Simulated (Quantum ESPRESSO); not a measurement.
# HfS2 (P-3m1) in Quantum ESPRESSO: further runs, part 5 of 5

Quantum ESPRESSO 7.5. Earlier steps stand in the parts before.

## 6. Phonons, PBEsol

Contents of pw.in:

```
&CONTROL
  calculation = 'scf'
  prefix = 'pwscf'
  outdir = './tmp'
  pseudo_dir = './pseudo'
  tprnfor = .true.
  tstress = .true.
  disk_io = 'low'
/
&SYSTEM
  ibrav = 0
  nat = 3
  ntyp = 2
  ecutwfc = 58
  nbnd = 19
  occupations = 'smearing'
  smearing = 'fd'
  degauss = 0.00367493
/
&ELECTRONS
  conv_thr = 6d-10
  electron_maxstep = 120
  mixing_beta = 0.5
/
ATOMIC_SPECIES
Hf   178.4900 Hf.upf
S     32.0600 S.upf
CELL_PARAMETERS angstrom
   3.6396641800    0.0000000000    0.0000000000
  -1.8198320900    3.1520416411    0.0000000000
   0.0000000000    0.0000000000    6.0555624700
ATOMIC_POSITIONS crystal
Hf     0.0000000000    0.0000000000    0.0000000000
S      0.3333333333    0.6666666667    0.2360479500
S      0.6666666667    0.3333333333    0.7639520500
K_POINTS automatic
6 6 4 0 0 1
```

Contents of relax.in:

```
&CONTROL
  calculation = 'vc-relax'
  prefix = 'pwscf'
  outdir = './tmp'
  pseudo_dir = './pseudo'
  tprnfor = .true.
  tstress = .true.
  disk_io = 'low'
  nstep = 40
  forc_conv_thr = 0.0001
  etot_conv_thr = 1d-06
/
&SYSTEM
  ibrav = 0
  nat = 3
  ntyp = 2
  ecutwfc = 58
  nbnd = 19
  occupations = 'smearing'
  smearing = 'fd'
  degauss = 0.00367493
/
&ELECTRONS
  conv_thr = 6d-10
  electron_maxstep = 120
  mixing_beta = 0.5
/
&IONS
  ion_dynamics = 'bfgs'
/
&CELL
  cell_dynamics = 'bfgs'
  press = 0
  press_conv_thr = 0.2
/
ATOMIC_SPECIES
Hf   178.4900 Hf.upf
S     32.0600 S.upf
CELL_PARAMETERS angstrom
   3.6396641800    0.0000000000    0.0000000000
  -1.8198320900    3.1520416411    0.0000000000
   0.0000000000    0.0000000000    6.0555624700
ATOMIC_POSITIONS crystal
Hf     0.0000000000    0.0000000000    0.0000000000
S      0.3333333333    0.6666666667    0.2360479500
S      0.6666666667    0.3333333333    0.7639520500
K_POINTS automatic
6 6 4 0 0 1
```

Contents of scf2.in:

```
&CONTROL
  calculation = 'scf'
  prefix = 'pwscf'
  outdir = './tmp'
  pseudo_dir = './pseudo'
  tprnfor = .true.
  tstress = .true.
  disk_io = 'low'
/
&SYSTEM
  ibrav = 0
  nat = 3
  ntyp = 2
  ecutwfc = 58
  nbnd = 19
  occupations = 'fixed'
/
&ELECTRONS
  conv_thr = 1d-13
  electron_maxstep = 120
  mixing_beta = 0.5
  startingpot = 'file'
  startingwfc = 'file'
/
ATOMIC_SPECIES
Hf   178.4900 Hf.upf
S     32.0600 S.upf
CELL_PARAMETERS angstrom
   3.5970558380    0.0000000000    0.0000000000
  -1.7985279190    3.1151417345    0.0000000000
   0.0000000000    0.0000000000    5.9365503753
ATOMIC_POSITIONS crystal
Hf     0.0000000000    0.0000000000    0.0000000000
S      0.3333333333    0.6666666667    0.2432732555
S      0.6666666667    0.3333333333    0.7567267445
K_POINTS automatic
6 6 4 0 0 1
```

Contents of ph.in:

```
phonons of HfS2
&INPUTPH
  prefix = 'pwscf'
  outdir = './tmp'
  tr2_ph = 1d-16
  fildyn = 'dyn'
  niter_ph = 60
  alpha_mix(1) = 0.7
  epsil = .true.
/
0.0000000000 0.0000000000 0.0000000000
```

Contents of dynmat.in:

```
&INPUT
  fildyn = 'dyn'
  asr = 'crystal'
  lperm = .true.
  filout = 'dynmat.disp'
  fileig = 'dynmat.eig'
/
```

Contents of dynmat_lo.in:

```
&INPUT
  fildyn = 'dyn'
  asr = 'crystal'
  filout = 'dynmat_lo.disp'
  fileig = 'dynmat_lo.eig'
  q(1) = 0
  q(2) = 0
  q(3) = 1
/
```

Potentials or basis: PseudoDojo 0.4.1 SR PBEsol standard.

Run with:

```console
> OMP_NUM_THREADS=1 pw.x -in pw.in > pw.out
> OMP_NUM_THREADS=1 pw.x -in relax.in > relax.out
> OMP_NUM_THREADS=1 pw.x -in scf2.in > scf2.out
> OMP_NUM_THREADS=1 ph.x -in ph.in > ph.out
> OMP_NUM_THREADS=1 dynmat.x -in dynmat.in > dynmat.out
> OMP_NUM_THREADS=1 dynmat.x -in dynmat_lo.in > dynmat_lo.out
```

pw.out:

```text
This program is part of the open-source Quantum ESPRESSO suite
     for quantum simulation of materials; please cite
[... 9 lines left out ...]
     --------------------
     sticks:   dense  smooth     PW     G-vecs:    dense   smooth      PW
     Sum         757     757    223                27991    27991    4453

     Using Slab Decomposition

     bravais-lattice index     =            0
     lattice parameter (alat)  =       6.8780  a.u.
     unit-cell volume          =     468.8181 (a.u.)^3
     number of atoms/cell      =            3
     number of atomic types    =            2
     number of electrons       =        24.00
     number of Kohn-Sham states=           19
     kinetic-energy cutoff     =      58.0000  Ry
     charge density cutoff     =     232.0000  Ry
     scf convergence threshold =      6.0E-10
     mixing beta               =       0.5000
[... 275 lines left out ...]
     4.0504   4.2999   4.5972   5.2107   8.8361  10.0665  10.6142  12.1011
    13.3496  13.9404  14.9015

          k =-0.1667 0.4811-0.2254 (  3496 PWs)   bands (ev):

   -55.3169 -24.0336 -23.9403 -23.9345  -5.0008  -4.7718   2.2447   3.1323
     4.0755   4.4431   4.7458   5.3685   8.7090   9.9879  10.6433  12.1213
    13.4334  13.7984  14.2682

     the Fermi energy is     7.1925 ev

!    total energy              =    -157.18134739 Ry
     estimated scf accuracy    <          1.0E-11 Ry
     smearing contrib. (-TS)   =      -0.00000007 Ry
     internal energy E=F+TS    =    -157.18134732 Ry

     The total energy is F=E-TS. E is the sum of the following terms:
     one-electron contribution =     -60.18927306 Ry
     hartree contribution      =      37.02595186 Ry
     xc contribution           =     -40.90128563 Ry
     ewald contribution        =     -93.11674049 Ry

     convergence has been achieved in  10 iterations

     Forces acting on atoms (cartesian axes, Ry/au):

     atom    1 type  1   force =     0.00000000   -0.00000000    0.00000000
     atom    2 type  2   force =     0.00000000    0.00000000   -0.00193764
     atom    3 type  2   force =     0.00000000    0.00000000    0.00193764

     Total force =     0.002740     Total SCF correction =     0.000005

     Computing stress (Cartesian axis) and pressure

          total   stress  (Ry/bohr**3)                   (kbar)     P=      -15.79
  -0.00014063  -0.00000000   0.00000000          -20.69       -0.00        0.00
   0.00000000  -0.00014063   0.00000000            0.00      -20.69        0.00
   0.00000000   0.00000000  -0.00004070            0.00        0.00       -5.99

=------------------------------------------------------------------------------=
   JOB DONE.
=------------------------------------------------------------------------------=
```

relax.out:

```text
This program is part of the open-source Quantum ESPRESSO suite
     for quantum simulation of materials; please cite
[... 9 lines left out ...]
     --------------------
     sticks:   dense  smooth     PW     G-vecs:    dense   smooth      PW
     Sum         757     757    223                27991    27991    4453
[... 580 lines left out ...]
  -0.00000060  -0.00000000  -0.00000000           -0.09       -0.00       -0.00
   0.00000000  -0.00000060  -0.00000000            0.00       -0.09       -0.00
   0.00000000   0.00000000  -0.00000050            0.00        0.00       -0.07

=------------------------------------------------------------------------------=
   JOB DONE.
=------------------------------------------------------------------------------=
```

scf2.out:

```text
This program is part of the open-source Quantum ESPRESSO suite
     for quantum simulation of materials; please cite
[... 9 lines left out ...]
     --------------------
     sticks:   dense  smooth     PW     G-vecs:    dense   smooth      PW
     Sum         745     745    211                26995    26995    4271
[... 271 lines left out ...]
  -0.00000060  -0.00000000   0.00000000           -0.09       -0.00        0.00
  -0.00000000  -0.00000060   0.00000000           -0.00       -0.09        0.00
   0.00000000   0.00000000  -0.00000050            0.00        0.00       -0.07

=------------------------------------------------------------------------------=
   JOB DONE.
=------------------------------------------------------------------------------=
```

It took 29 min on 1 thread of Arm Neoverse N1, shared host; peak memory 0.09 GiB.

Results:

```yaml
Free_energy: -2138.5723 eV
Relaxed_volume: 22.17 Å³/atom
Relaxed_cell: a = 3.597 Å, b = 3.597 Å, c = 5.937 Å, α = 90.00°, β = 90.00°, γ = 120.00°
Space_group_after_relaxing_to_0.05_Å: P-3m1 (No. 164)
Pressure_after_relaxing: 0.0 GPa
Electronic_dielectric_tensor_diagonal: 12.84, 12.84, 5.26
Born_charges_mean_of_the_diagonal: Hf +5.58; S -2.93 e
Highest_phonon_frequency_at_Γ_LO-TO_splitting_left_out: 323 cm⁻¹
Static_dielectric_tensor_diagonal: 57.02, 57.02, 5.85
```

Step by step:
| step | energy change (eV) | largest force (eV/Å) | pressure (GPa) | volume (Å³) |
| --- | --- | --- | --- | --- |
| 1 | 0.0000 | 0.0498 | -1.58 | 69.47 |
| 2 | -0.0050 | 0.0501 | -0.74 | 68.91 |
| 3 | -0.0078 | 0.1227 | 0.09 | 68.28 |
| 4 | -0.0088 | 0.1055 | 0.21 | 68.09 |
| 5 | -0.0096 | 0.0551 | 0.12 | 67.98 |
| 6 | -0.0097 | 0.0168 | -0.02 | 67.96 |
| 7 | -0.0098 | 0.0089 | -0.07 | 67.95 |
| 8 | -0.0099 | 0.0019 | -0.11 | 67.92 |
| 9 | -0.0100 | 0.0039 | -0.14 | 67.87 |
| 10 | -0.0101 | 0.0095 | -0.17 | 67.79 |
| 11 | -0.0103 | 0.0151 | -0.20 | 67.67 |
| 12 | -0.0106 | 0.0202 | -0.22 | 67.47 |
| 13 | -0.0109 | 0.0240 | -0.21 | 67.17 |
| 14 | -0.0111 | 0.0234 | -0.16 | 66.71 |
| 15 | -0.0112 | 0.0166 | -0.10 | 66.53 |
| 16 | -0.0112 | 0.0086 | -0.05 | 66.50 |
| 17 | -0.0112 | 0.0011 | -0.01 | 66.52 |

Final structure:
```cif
data_structure
_symmetry_space_group_name_H-M 'P 1'
_symmetry_Int_Tables_number 1
_cell_length_a 3.5971
_cell_length_b 3.5971
_cell_length_c 5.9366
_cell_angle_alpha 90.000
_cell_angle_beta 90.000
_cell_angle_gamma 120.000
_cell_volume 66.52
loop_
_atom_site_label
_atom_site_type_symbol
_atom_site_fract_x
_atom_site_fract_y
_atom_site_fract_z
_atom_site_occupancy
Hf1 Hf 0.00000 0.00000 0.00000 1
S1 S 0.33333 0.66667 0.24327 1
S2 S 0.66667 0.33333 0.75673 1
```

Levels at points of the mesh, in eV from the valence-band top:
| k point | band 10 | band 11 | band 12 | band 13 | band 14 | band 15 |
| --- | --- | --- | --- | --- | --- | --- |
| (0.00, 0.00, 0.12) | -0.27 | 0.00 | 0.00 | 1.98 | 1.98 | 2.66 |

Phonon frequencies in cm⁻¹ (negative: imaginary):
```tsv
q point	frequencies
(0.000, 0.000, 0.000)	-3 -1 -1 143 143 257 257 305 323
```

Electronic dielectric tensor:
```
12.84  0.00  0.00
 0.00 12.84  0.00
 0.00  0.00  5.26
```

Born effective charge tensors (e):
atom 1, Hf
```
7.43 0.00 0.00
0.00 7.43 0.00
0.00 0.00 1.87
```
atom 2, S
```
-3.93  0.00  0.00
 0.00 -3.93  0.00
 0.00  0.00 -0.93
```
atom 3, S
```
-3.93  0.00  0.00
 0.00 -3.93  0.00
 0.00  0.00 -0.93
```

Optical modes at Γ, degenerate ones joined, polar ones without the macroscopic field:
```csv
cm⁻¹,components,symmetry,active in,"IR intensity, summed ((D/Å)²/amu)"
143,2,Eu,IR,56.14
257,2,Eg,Raman,0.00
305,1,A2u,IR,1.71
323,1,A1g,Raman,0.00
```

Zone-centre frequencies without and with the macroscopic field along z (cm⁻¹):
```csv
,optical modes in rising order
without,143 143 257 257 305 323
with the field,143 143 257 257 322 323
```

Static dielectric tensor, electrons and zone-centre modes:
```
57.02  0.00  0.00
 0.00 57.02  0.00
 0.00  0.00  5.85
```

Caveat: the mesh is thin for the dielectric tensor, Born charges and intensities, which usually come out too large; the layers were relaxed without a dispersion term, so their spacing and the soft interlayer modes are unreliable; the Born charges break their sum rule by 0.29 e, a sign of too thin a mesh; this functional lacks dispersion, which binds the layers, so the pressure and a relaxed spacing across them are unreliable. Spin-orbit coupling is left out, which matters for the levels of Hf.

## 7. Summary

```csv
task,level,potentials or basis,spin,cell,k mesh,k mesh for the Wannier functions,pressure (GPa)
Wannier functions,PBE,PseudoDojo 0.4 FR PBE standard,"SOC, no magnetisation",as given,6 × 6 × 4,5 × 5 × 3,1.8
phonons,BLYP,PseudoDojo 0.4.1 SR PBE standard,off,relaxed,"6 × 6 × 4, shifted",-,3.7
phonons,vdW-DF-cx,PseudoDojo 0.4.1 SR PBE standard,off,relaxed,"6 × 6 × 4, shifted",-,0.0
phonons,PBE,PseudoDojo 0.4.1 SR PBE standard,off,relaxed,"6 × 6 × 4, shifted",-,0.9
phonons,PBEsol,PseudoDojo 0.4.1 SR PBEsol standard,off,relaxed,"6 × 6 × 4, shifted",-,0.0
```

Alike in all rows: cutoff (eV) 789; smearing fermi-dirac 0.05 eV.

Caveats: this functional lacks dispersion, which binds the layers, so the pressure and a relaxed spacing across them are unreliable (some runs); the potentials were made for another functional, which shifts forces and pressure (some runs); the Wannier minimisation didn't converge (some runs); the cell is more than 3 GPa from zero pressure, which shifts response properties (some runs); the layers were relaxed without a dispersion term, so their spacing and the soft interlayer modes are unreliable (some runs).

Absolute energies hang on the potentials; compare differences alone.

## 8. Comparison with measurements

Step 2. Against the measured gap of HfS2, 1.96 eV (indirect; quoted in “Stress-Tuned Optical Transitions in Layered 1T-MX2 (M= Hf, Zr, Sn; X= S, Se) Crystals”, 2022, arxiv:2210.12074), the calculated 1.17 eV is off by -0.79 eV. The value is that of PBE, without temperature or zero-point motion. Semilocal functionals fall short of measured gaps as a rule. The cell is a database's relaxed one, not the measured one, which moves gaps too.
